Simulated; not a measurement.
**MgTe: a closer look at a trial structure**

The task, for MgTe: get the carriers' masses and see how the gap depends on the functional.

Method: DFT PBE, scalar-relativistic, plane waves, PAW, unless a step names another level.

1 further run of the same task is left out (set aside as unsound or not needed).

## 1. Starting point

Symmetry: P6_3/mmc, No. 194, hexagonal system. The conventional cell has a = 4.234 Å, b = 4.234 Å, c = 6.878 Å, α = 90.00°, β = 90.00°, γ = 120.00°. Mg (site symmetry -3m) has 6 Te at 2.99 Å as nearest neighbours. Around Te (site symmetry -6m2) lie 6 Mg at 2.99 Å.

As a file:

```
CELL_PARAMETERS angstrom
4.23443 0.00000 0.00000
-2.11721 3.66712 0.00000
0.00000 0.00000 6.87847
ATOMIC_POSITIONS crystal
Mg 0.00000 0.00000 0.50000
Mg 0.00000 0.00000 0.00000
Te 0.33333 0.66667 0.25000
Te 0.66667 0.33333 0.75000
```

At a tolerance of 0.02 Å it has space group P6_3/mmc (No. 194); it has 26.70 Å³/atom, an uncorrected energy of -0.83 eV/atom over the elements and, on its mesh, gap 0.83 eV.

## 2. Band edges anywhere in the zone

Contents of input.yaml:

```yaml
crystal:
  lattice:
    - [4.2344267997, 0.0, 0.0]
    - [-2.1172133998, 3.667121179, 0.0]
    - [0.0, 0.0, 6.8784702995]
  atoms:
    - { symbol: Mg, position: [0.0, 0.0, 0.5] }
    - { symbol: Mg, position: [0.0, 0.0, 0.0] }
    - { symbol: Te, position: [0.3333333333, 0.6666666667, 0.25] }
    - { symbol: Te, position: [0.6666666667, 0.3333333333, 0.75] }
basis:
  ecutwfc: 420
kpoints:
  mp_grid: { grid: [6, 6, 4] }
  band_path: { path: [VBM, CBM], npoints: 2 }
hamiltonian:
  xc: pbe
scf:
  occupations: { method: gaussian, width: 0.02 }
output:
  forces: false
  stress: false
  eigenvalues: true
checkpoint:
  read: start.run
  write: ck
  compress: false
  write_wavefunctions: false
  write_every: 100000
```

The run is started by

```console
> dft run input.yaml --threads 1 --pin off --max-ram 2560MiB --backend cpu --events-out ev --progress --plain --runs-dir out
```

The log of the run, cut to the lines that bear on the results:

```text
[...]
SCF converged after 3 iterations
Free energy (F): -17810.850423 eV
[...]
E sigma→0 (E₀):  -17810.850423 eV
Fermi energy:    7.946277 eV
[...]
--- Band table (eV; the first three rows and the last of 21) ---
[...]
```

It took 6.6 s on 1 thread of Intel Xeon 6975P-C (Granite Rapids), shared host; peak memory 0.39 GiB.

start.run is the saved state of the run that this one goes on from.

## 3. Eigenvalues a small step from each edge

input.yaml: that of step 2 with these lines changed.

```diff
@@ -14,3 +14,2 @@
   mp_grid: { grid: [6, 6, 4] }
-  band_path: { path: [VBM, CBM], npoints: 2 }
 hamiltonian:
@@ -23,2 +22,35 @@
   eigenvalues: true
+  eigenstates:
+    kpoints:
+      - [0.0, 0.0, 0.0]
+      - [0.013478599, -0.0067393, 0.0]
+      - [-0.013478599, 0.0067393, 0.0]
+      - [0.0, 0.011672809, 0.0]
+      - [0.0, -0.011672809, 0.0]
+      - [0.0, 0.0, 0.021894851]
+      - [0.0, 0.0, -0.021894851]
+      - [0.009530809, 0.003488518, 0.0]
+      - [-0.009530809, -0.003488518, 0.0]
+      - [0.009530809, -0.004765404, 0.015481998]
+      - [-0.009530809, 0.004765404, -0.015481998]
+      - [0.0, 0.008253923, 0.015481998]
+      - [0.0, -0.008253923, -0.015481998]
+      - [0.007781873, 0.002848363, 0.012640998]
+      - [-0.007781873, -0.002848363, -0.012640998]
+      - [0.333333, 0.333333, 0.0]
+      - [0.346811599, 0.3265937, 0.0]
+      - [0.319854401, 0.3400723, 0.0]
+      - [0.333333, 0.345005809, 0.0]
+      - [0.333333, 0.321660191, 0.0]
+      - [0.333333, 0.333333, 0.021894851]
+      - [0.333333, 0.333333, -0.021894851]
+      - [0.342863809, 0.336821518, 0.0]
+      - [0.323802191, 0.329844482, 0.0]
+      - [0.342863809, 0.328567596, 0.015481998]
+      - [0.323802191, 0.338098404, -0.015481998]
+      - [0.333333, 0.341586923, 0.015481998]
+      - [0.333333, 0.325079077, -0.015481998]
+      - [0.341114873, 0.336181363, 0.012640998]
+      - [0.325551127, 0.330484637, -0.012640998]
+    e_range: [-2.334718, 2.334718]
 checkpoint:
```

The run is started by

```console
> dft run input.yaml --threads 1 --pin off --max-ram 2560MiB --backend cpu --events-out ev --progress --plain --runs-dir out
```

The log of the run, cut to the lines that bear on the results:

```text
Warning: checkpoint.read: basis.xc_grid differs: saved 2, current 1 (points along each axis for each point of the dense box; where the key is left out runs that use forces, runs that use the stress, dielectric runs by a finite field, finite-displacement phonons, runs of [...]
Warning: RAYON_NUM_THREADS=1 ignored (pool sized by the plan → 1); use --threads N
[...]
Pseudopotentials: kind: paw
Pseudopotential: Mg, paw, valence charge 10, recommended cutoff 420 eV (normal), Mg.paw
Pseudopotential: Te, paw, valence charge 16, recommended cutoff 420 eV (normal), Te.paw
Functional definition: PBE
[...]
Symmetry: 24 space group operations
Space group: P63/mmc (ITA 194), of the structure as read, at distance tolerance 4.7e-5 Å
k-points: 21 of 144
[...]
SCF iter   1: F=—  HF=-17810.850424 eV  |F-HF|=—  |Δ(HF+E_count)|=         —  Δρ=6.11e-6  dr2=3.60e-8  ethr=2.43e-7  ⟨swp⟩=3.2  Hψ=4951  notcnv=0
[...]
SCF iter   3: F=-17810.850423 eV  HF=-17810.850423 eV  |F-HF|=2.84e-10  |Δ(HF+E_count)|=  5.64e-10  Δρ=7.18e-7  dr2=4.46e-10  ethr=2.92e-12  ⟨swp⟩=1.5  Hψ=1898  notcnv=0
[...]
NSCF: frozen V_eff on 30 k-points
SCF converged after 3 iterations
Free energy (F): -17810.850423 eV
[...]
E sigma→0 (E₀):  -17810.850423 eV
Fermi energy:    7.946277 eV
[...]
--- Band table (eV; the first three rows and the last of 21) ---
[...]
```

Wall time 3.5 s (1 thread of Intel Xeon 6975P-C (Granite Rapids), shared host); peak memory 0.39 GiB.

The search puts the valence top at k = (0.000, 0.000, 0.000) and the conduction bottom at (0.333, 0.333, 0.000), 0.83 eV apart.

Curvature masses (electron masses; step 0.02 1/Å; n/a where the band is flat or the point is no extremum):

```
 carrier  band     x     y     z  [110]  [101]  [011]  [111]
    hole    26  2.16  2.16  0.10   2.16   0.20   0.20   0.29
electron    27  0.32  0.32  0.23   0.32   0.26   0.26   0.28
```

Spin-orbit coupling is left out. With atoms this heavy it splits and remixes the bands at the edges, so these masses, of holes above all, would change.

## 4. The same geometry with r2SCAN

Contents of input.yaml:

```yaml
crystal:
  lattice:
    - [4.2344267997, 0.0, 0.0]
    - [-2.1172133998, 3.667121179, 0.0]
    - [0.0, 0.0, 6.8784702995]
  atoms:
    - { symbol: Mg, position: [0.0, 0.0, 0.5] }
    - { symbol: Mg, position: [0.0, 0.0, 0.0] }
    - { symbol: Te, position: [0.3333333333, 0.6666666667, 0.25] }
    - { symbol: Te, position: [0.6666666667, 0.3333333333, 0.75] }
basis:
  ecutwfc: 500
kpoints:
  mp_grid: { grid: [6, 6, 4] }
  band_path:
    path:
      - [[0.0, 0.0, 0.0], [0.5, 0.0, 0.0], [0.33333333, 0.33333333, 0.0], [0.0, 0.0, 0.0], [0.0, 0.0, 0.5], [0.5, 0.0, 0.5], [0.33333333, 0.33333333, 0.5], [0.0, 0.0, 0.5]]
      - [[0.5, 0.0, 0.5], [0.5, 0.0, 0.0]]
      - [[0.33333333, 0.33333333, 0.5], [0.33333333, 0.33333333, 0.0]]
    npoints: 14
hamiltonian:
  xc: r2scan
scf:
  occupations: { method: gaussian, width: 0.02 }
  n_extra_bands: 10
output:
  forces: true
  stress: true
  eigenvalues: true
  populations: true
  dos: { projected: true, de: 0.02, nscf_kmesh: { grid: [9, 9, 6] } }
  bader: true
  write_density: true
  write_potential: true
  elf: true
  volumetric_format: npy
```

The run is started by

```console
> dft run input.yaml --threads 1 --pin off --max-ram 2560MiB --backend cpu --events-out ev --progress --plain --runs-dir out
```

The log of the run:

```text
Warning: RAYON_NUM_THREADS=1 ignored (pool sized by the plan → 1); use --threads N
scf.n_extra_bands = 10 over 26 filled bands (N_el = 52.0): the run solves 36 bands
Engine: dft, x86_64-unknown-linux-gnu
[... 1 set-up line as earlier in the session ...]
Pseudopotential: Mg, paw, valence charge 10, recommended cutoff 500 eV (meta_gga), Mg.paw
Pseudopotential: Te, paw, valence charge 16, recommended cutoff 500 eV (meta_gga), Te.paw
Functional definition: r2SCAN
  parameter k0 = 0.174
  parameter k1 = 0.065
  parameter a1 = 4.9479
  exchange = r2scan_x(k0 = k0, k1 = k1, a1 = a1)
  correlation = r2scan_c
Crystal: 4 atoms, lattice volume = 106.810 Å³
Basis set: ecut = 500 eV, 2731 PW (Γ), exchange–correlation on 128×128×216 points (64 copies of the dense FFT grid, shifted against one another)
Bands: 36, of which v1, the nominal top of the filled ones, is band 26 counted from 1 (25 counted from 0)
[... 2 set-up lines as earlier in the session ...]
k-points: 21 of 144
Non-local potential: Mg, projectors of the file, l = 0: 3, l = 1: 2, l = 2: 1
Non-local potential: Te, projectors of the file, l = 0: 2, l = 1: 2, l = 2: 2, l = 3: 2
PAW form: soft (Blöchl's): semilocal exchange-correlation on the pseudo side does not see the compensation charge
PAW frozen core: Mg, regenerated for the run's functional (the file was generated under x = pbe(κ = 0.804, μ = 0.2195149727645171), c = pbe(β = 0.06672455060314922))
PAW frozen core: Te, regenerated for the run's functional (the file was generated under x = pbe(κ = 0.804, μ = 0.2195149727645171), c = pbe(β = 0.06672455060314922))
PAW one-centre angular grid: Mg, 302 points (default); XC on 224 Gauss nodes
PAW one-centre angular grid: Te, 590 points (default); XC on 160 Gauss nodes
Initial density: superposition of atomic densities (neutral atoms: chi_scale 0, normalization atom), corrected by the library's trained network
Initial wavefunctions: pseudopotential atomic-orbital guess
Functional: x = r2scan, c = r2scan; τ floored in thin density (d = 2e-4 eV/Å³)
SCF iter   1: F=—  HF=-17846.391881 eV  |F-HF|=—  |Δ(HF+E_count)|=         —  Δρ=5.47e-3  dr2=1.85e-2  dr2_τ=3.26e-3  ethr=1.77e-3  ⟨swp⟩=7.3  Hψ=3806  notcnv=0  defer=4
preconditioner: auto → Resta (q_TF=auto, 2.420 Å⁻¹)  ε∞=2.7  [insulator: Δε(μ)=1.327 eV  Ē_g=10.876 eV  σ=0.020 eV  W_gap=1.00  n_scr=22 (ndim 8)  ℏωp=14.4 eV  f_vac=0.002  D(μ)=0.00/eV (n_scr^D=0)  ε∞_Penn≈2.7]
SCF iter   2: F=—  HF=-17846.461277 eV  |F-HF|=—  |Δ(HF+E_count)|=   6.94e-2  Δρ=2.87e-3  dr2=1.06e-2  dr2_τ=1.02e-4  ethr=3.55e-5  ⟨swp⟩=3.0  Hψ=1724  notcnv=0  defer=78
SCF iter   3: F=—  HF=-17846.462186 eV  |F-HF|=—  |Δ(HF+E_count)|=   9.10e-4  Δρ=6.73e-4  dr2=4.69e-4  dr2_τ=2.24e-5  ethr=2.04e-5  ⟨swp⟩=2.1  Hψ=979  notcnv=0  defer=78
SCF iter   4: F=—  HF=-17846.462323 eV  |F-HF|=—  |Δ(HF+E_count)|=   1.37e-4  Δρ=1.96e-4  dr2=3.29e-5  dr2_τ=8.52e-7  ethr=9.01e-7  ⟨swp⟩=2.0  Hψ=1110  notcnv=0  defer=78
SCF iter   5: F=—  HF=-17846.462337 eV  |F-HF|=—  |Δ(HF+E_count)|=   1.37e-5  Δρ=5.09e-5  dr2=4.73e-6  dr2_τ=5.36e-8  ethr=6.33e-8  ⟨swp⟩=2.2  Hψ=1197  notcnv=0  defer=78
SCF iter   6: F=-17846.462337 eV  HF=-17846.462337 eV  |F-HF|=1.14e-7  |Δ(HF+E_count)|=   3.62e-7  Δρ=9.16e-6  dr2=7.75e-8  dr2_τ=2.16e-9  ethr=1.92e-10  ⟨swp⟩=14.0  Hψ=6527  notcnv=0
SCF 1 converged in 6 iterations: F = -17846.462337 eV  dr2 = 7.75e-8
NSCF: frozen V_eff on 129 k-points
NSCF: frozen V_eff on 48 k-points
SCF converged after 6 iterations
Free energy (F): -17846.462337 eV
Harris-Foulkes:  -17846.462337 eV  (|F-HF|=1.14e-7)
Internal energy: -17846.462337 eV  (E = F + TS)
E sigma→0 (E₀):  -17846.462337 eV
Fermi energy:    8.028449 eV
--- Per-component energies (eV) ---
  E_band       = -1264.980636
  E_kinetic    = 512.995228
  E_local      = -5650.297735  (includes V_loc(G=0)·N_el)
  E_nonlocal   = -428.451748
  E_hartree    = 2730.218715
  E_xc         = -285.766921
  E_vxc        = -303.083062  (∫ρ·V_xc dr)
  E_paw        = -9968.215213  (= ΣΔE_a)
  E_vpaw       = -875.064078  (= ΣTr[D̂ρ^β])
  E_aug_tail   = -0.000076  (compensation charges beyond the density's cutoff)
  E_vtau       = 18.474836  (kinetic-family band-sum trace: ∫τ·v_τ [+ j·A + Jᵃ·Aᵃ] dr)
  E_ewald      = -4757.461882
  E_core_change = 0.517295  (= ΣΔE_core)
  E_smearing   = -0.000000  (= −TS)
  E_closure    = 0.000000  (closes the sum)
  Σ components = -17846.462337   (vs F -17846.462337, Δ=0.00e0)
--- Forces (eV/Å), atoms counted from 1 ---
  atom   1  Mg     0.00000000     0.00000000     0.00000000
  atom   2  Mg     0.00000000     0.00000000     0.00000000
  atom   3  Te     0.00000000     0.00000000     0.00000000
  atom   4  Te    -0.00000000     0.00000000     0.00000000
  max |Σ_I F_I| component: 8.67e-19 eV/Å
--- Stress (GPa, compression-positive) ---
       -0.761851       0.000000       0.000000
        0.000000      -0.761851       0.000000
        0.000000       0.000000      -0.524908
  P = ⅓ Tr σ = -0.6829 GPa (-6.829 kbar)
--- Band table (eV; the first three rows and the last of 21) ---
  k-point 0: bands = ["-71.7529", "-71.7526", "-36.8505", "-36.8505", "-36.8504", "-36.8499", "-36.8499", "-36.8437", "-29.1568", "-29.1568", "-29.1548", "-29.1548", "-29.1532", "-29.1532", "-29.1531", "-29.1531", "-29.1458", "-29.1450", "-4.4486", "-3.2873", "2.4876", "6.7254", "6.7254", "7.1728", "7.1728", "7.3385", "9.9356", "10.8461", "13.0055", "13.1847", "13.1847", "14.2401", "14.2401", "14.5289", "14.5289", "14.9460"]
  k-point 1: bands = ["-71.7529", "-71.7527", "-36.8504", "-36.8504", "-36.8500", "-36.8500", "-36.8495", "-36.8447", "-29.1566", "-29.1566", "-29.1551", "-29.1551", "-29.1531", "-29.1531", "-29.1531", "-29.1531", "-29.1457", "-29.1451", "-4.3156", "-3.5100", "3.0379", "6.1941", "6.7933", "6.7933", "7.1113", "7.1113", "10.5161", "10.8874", "12.9039", "12.9039", "13.3411", "13.3411", "13.5656", "15.0271", "15.8468", "15.8468"]
  k-point 2: bands = ["-71.7528", "-71.7528", "-36.8502", "-36.8502", "-36.8502", "-36.8502", "-36.8471", "-36.8471", "-29.1559", "-29.1559", "-29.1559", "-29.1559", "-29.1530", "-29.1530", "-29.1530", "-29.1530", "-29.1454", "-29.1454", "-3.9545", "-3.9545", "4.4301", "4.4301", "6.9554", "6.9554", "6.9554", "6.9554", "10.8840", "10.8840", "12.8415", "12.8415", "12.8415", "12.8415", "14.3371", "14.3371", "16.7999", "16.7999"]
  k-point 20: bands = ["-71.7527", "-71.7527", "-36.8507", "-36.8507", "-36.8506", "-36.8506", "-36.8470", "-36.8470", "-29.1564", "-29.1564", "-29.1564", "-29.1564", "-29.1519", "-29.1519", "-29.1516", "-29.1516", "-29.1440", "-29.1440", "-3.0044", "-3.0044", "3.4344", "3.4344", "3.7285", "3.7285", "6.6130", "6.6130", "11.2794", "11.2794", "11.3390", "11.3390", "14.3369", "14.3369", "15.5865", "15.5865", "16.3885", "16.3885"]
--- Löwdin populations: 4 sites ---
  site symbol       q [e]
     0     Mg      8.6075
     1     Mg      8.6075
     2     Te     17.2132
     3     Te     17.2132
  spilling = 0.006895 (of n_electrons = 52.000000)
--- Bader charges: 4 sites ---
  site symbol  charge [e]  shift [e]
     0     Mg      1.6486     0.0000
     1     Mg      1.6486     0.0000
     2     Te     -1.6486     0.0000
     3     Te     -1.6486     0.0000
  estimated error of the sums over rays = 1.7e-4 e
```

Wall time 44 s (1 thread of Intel Xeon 6975P-C (Granite Rapids), shared host); peak memory 0.74 GiB.

Site by site:

```
atom  Löwdin electrons  Bader charge (e)  Bader volume (Å³)
 Mg1              8.61             +1.65                6.8
 Mg2              8.61             +1.65                6.8
 Te3             17.21             -1.65               46.6
 Te4             17.21             -1.65               46.6
```

The Löwdin counts miss 0.36 of the 52 electrons, which the atomic orbitals do not span, so they are no charges.

From bands.tsv, the levels nearest the gap at the path's corners, in eV from the valence-band top:

```tsv
point	band 23	band 24	band 25	band 26	band 27	band 28	band 29	band 30
Γ	-0.61	-0.17	-0.17	0.00	2.60	3.51	5.67	5.85
M	-2.90	-1.91	-1.83	-0.61	2.76	2.89	3.84	4.91
K	-2.79	-2.79	-2.17	-2.17	1.38	6.23	6.64	6.64
Γ	-0.61	-0.17	-0.17	0.00	2.60	3.51	5.67	5.85
A	-0.38	-0.38	-0.38	-0.38	3.55	3.55	5.50	5.50
L	-1.49	-1.49	-1.36	-1.36	2.66	2.66	4.12	4.12
H	-3.61	-3.61	-0.73	-0.73	3.94	3.94	4.00	4.00
A	-0.38	-0.38	-0.38	-0.38	3.55	3.55	5.50	5.50
L	-1.49	-1.49	-1.36	-1.36	2.66	2.66	4.12	4.12
M	-2.90	-1.91	-1.83	-0.61	2.76	2.89	3.84	4.91
H	-3.61	-3.61	-0.73	-0.73	3.94	3.94	4.00	4.00
K	-2.79	-2.79	-2.17	-2.17	1.38	6.23	6.64	6.64
```

Highest filled and lowest empty level along the path:

```
distance (1/Å)  highest filled (eV)  lowest empty (eV)
          0.00                 0.00               2.60
          0.24                -0.13               3.63
          0.49                -0.37               3.37
          0.73                -0.58               2.83
          0.93                -0.71               2.78
          1.07                -1.35               2.18
          1.21                -1.90               1.60
          1.35                -2.17               1.38
          1.63                -1.28               2.14
          1.92                -0.43               3.92
          2.20                -0.04               3.08
          2.41                -0.13               2.68
          2.54                -0.21               3.08
          2.67                -0.29               3.40
          2.80                -0.38               3.55
          3.04                -0.61               3.92
          3.29                -1.04               3.21
          3.53                -1.33               2.72
          3.72                -1.20               2.72
          3.87                -0.93               3.08
          4.01                -0.78               3.50
          4.15                -0.73               3.94
          4.43                -0.97               3.63
          4.71                -1.04               3.94
          5.00                -0.47               3.84
          5.17                -1.29               2.49
          5.30                -1.00               2.12
          5.43                -0.75               2.37
          5.56                -0.61               2.77
          5.66                -0.79               3.37
          5.79                -1.21               2.36
          5.92                -1.79               1.65
          6.05                -2.17               1.38
```

States per cell in windows of 1 eV, from dos.tsv and pdos.tsv (zero at the valence-band top):

| from | to | total | Mg 3s | Te 5p |
| --- | --- | --- | --- | --- |
| -4 | -3 | 2.06 | 0.27 | 1.67 |
| -3 | -2 | 2.38 | 0.10 | 2.15 |
| -2 | -1 | 3.37 | 0.07 | 3.14 |
| -1 | 0 | 2.46 | 0.02 | 2.36 |
| 0 | 1 | 0.00 | 0.00 | 0.00 |
| 1 | 2 | 0.07 | 0.06 | 0.00 |
| 2 | 3 | 0.98 | 0.63 | 0.14 |
| 3 | 4 | 2.12 | 0.87 | 0.36 |
| 4 | 5 | 2.45 | 0.32 | 0.17 |
| 5 | 6 | 3.05 | 0.19 | 0.15 |
| 6 | 7 | 2.90 | 0.15 | 0.12 |

A further 42 or so states lie below the table's range.

Density in a lattice plane of the grid's cell (edges 4.23 and 6.88 Å, at 0.000 of the third edge), which holds Mg.

Values in e/Å³, 12 rows by 8 columns:
```
 2.54  0.35  0.10  0.11  0.11  0.11  0.10  0.35
 0.08  0.09  0.13  0.20  0.23  0.20  0.13  0.09
 0.07  0.09  0.15  0.25  0.31  0.25  0.15  0.09
 0.08  0.09  0.13  0.20  0.23  0.20  0.13  0.09
 3.04  0.40  0.10  0.11  0.11  0.11  0.10  0.40
29.41  3.85  0.09  0.07  0.07  0.07  0.09  3.85
 3.04  0.40  0.10  0.11  0.11  0.11  0.10  0.40
 0.08  0.09  0.13  0.20  0.23  0.20  0.13  0.09
 0.07  0.09  0.15  0.25  0.31  0.25  0.15  0.09
 0.08  0.09  0.13  0.20  0.23  0.20  0.13  0.09
 2.54  0.35  0.10  0.11  0.11  0.11  0.10  0.35
31.52  4.17  0.09  0.07  0.07  0.07  0.09  4.17
```
Columns run along the first of these edges and rows up along the second, over one cell in 8 and 12 even steps from the bottom left corner. Atoms in the plane (fractional): Mg at (0.00, 0.50), Mg at (0.00, 0.00).

ELF in the same plane.

Ten even steps from ' ' (0.03) to '@' (0.69):
```
++++::  ..----------..  ::++
--::  ..**##########**..  ::
    ..++%%@@@@@@@@@@%%++..  
..::==##@@@@@@@@@@@@@@##==::
..::==##@@@@@@%%@@@@@@##==::
....==##@@@@@@@@@@@@@@##==..
    ..++%%@@@@@@@@@@%%++..  
--..  ..**##########**..  ..
++++--  ..----------..  --++
::====    ..........    ====
++++--  ..----------..  --++
--..  ..**##########**..  ..
    ..++%%@@@@@@@@@@%%++..  
....==##@@@@@@@@@@@@@@##==..
..::==##@@@@@@%%@@@@@@##==::
..::==##@@@@@@@@@@@@@@##==::
    ..++%%@@@@@@@@@@%%++..  
--::  ..**##########**..  ::
++++::  ..----------..  ::++
::====    ..........    ====
```
Columns run along the first of these edges and rows up along the second, over one cell in 14 and 20 even steps from the bottom left corner. Atoms in the plane (fractional): Mg at (0.00, 0.50), Mg at (0.00, 0.00).

Both are smooth fields of the valence electrons: close to the nuclei they are not physical.

The highest ELF values outside the cores: 0.81 on the Te–Mg line, 1.4 Å from Te.

## 5. A run with other settings

Contents of input.yaml:

```yaml
crystal:
  lattice:
    - [8.00190684, 0.0, 0.0]
    - [-4.00095342, 6.9298546, 0.0]
    - [0.0, 0.0, 12.99842485]
  atoms:
    - { symbol: Mg, position: [0.0, 0.0, 0.5] }
    - { symbol: Mg, position: [0.0, 0.0, 0.0] }
    - { symbol: Te, position: [0.3333333333, 0.6666666667, 0.25] }
    - { symbol: Te, position: [0.6666666667, 0.3333333333, 0.75] }
basis:
  ecutwfc: 500
kpoints:
  mp_grid: { grid: [6, 6, 4] }
hamiltonian:
  xc: r2scan
scf:
  occupations: { method: gaussian, width: 0.02 }
  max_iter: 75
output:
  forces: true
  eigenvalues: true
  stress: true
```

The run is started by

```console
> dft run input.yaml --threads 1 --pin off --max-ram 2560MiB --backend cpu --events-out ev --progress --plain --runs-dir out
```

The log of the run, cut to the lines that bear on the results:

```text
Warning: RAYON_NUM_THREADS=1 ignored (pool sized by the plan → 1); use --threads N
[...]
[... 4 set-up lines as earlier in the session ...]
[...]
Crystal: 4 atoms, lattice volume = 720.789 Å³
[...]
--- Forces (eV/Å), atoms counted from 1 ---
  atom   1  Mg     0.00000000    -0.00000000     0.00000000
  atom   2  Mg     0.00000000    -0.00000000     0.00000000
  atom   3  Te    -0.00000000     0.00000000     0.00000000
  atom   4  Te    -0.00000000    -0.00000000     0.00000000
[...]
--- Stress (GPa, compression-positive) ---
       -0.479880       0.000000       0.000000
       -0.000000      -0.479880       0.000000
        0.000000       0.000000      -0.461795
  P = ⅓ Tr σ = -0.4739 GPa (-4.739 kbar)
--- Band table (eV; the first three rows and the last of 21) ---
[...]
```

It took 57 s on 1 thread of Intel Xeon 6975P-C (Granite Rapids), shared host; peak memory 2.2 GiB.

## 6. Checking the result

The program finished normally. Convergence says nothing about whether the input makes sense.

A unit slip: numbers in bohr are taken as ångström. The shortest distance in the input is 5.65 Å, between atoms 1 (Mg) and 3 (Te).

The cure: divide the lengths by 1.8897.

```
    run     ending  energy change  pressure (GPa)  gap (eV)  force (eV/Å)  cycles  time
 step 4  converged              0            -0.7      1.38          0.00       6  44 s
altered  converged  +3.30 eV/atom            -0.5      0.00          0.00      15  57 s
```

Changing the structure moves the energy by +3.30 eV/atom, and the gap on the mesh closes (it was 1.38 eV).

(Continued in part 2 of 3.)
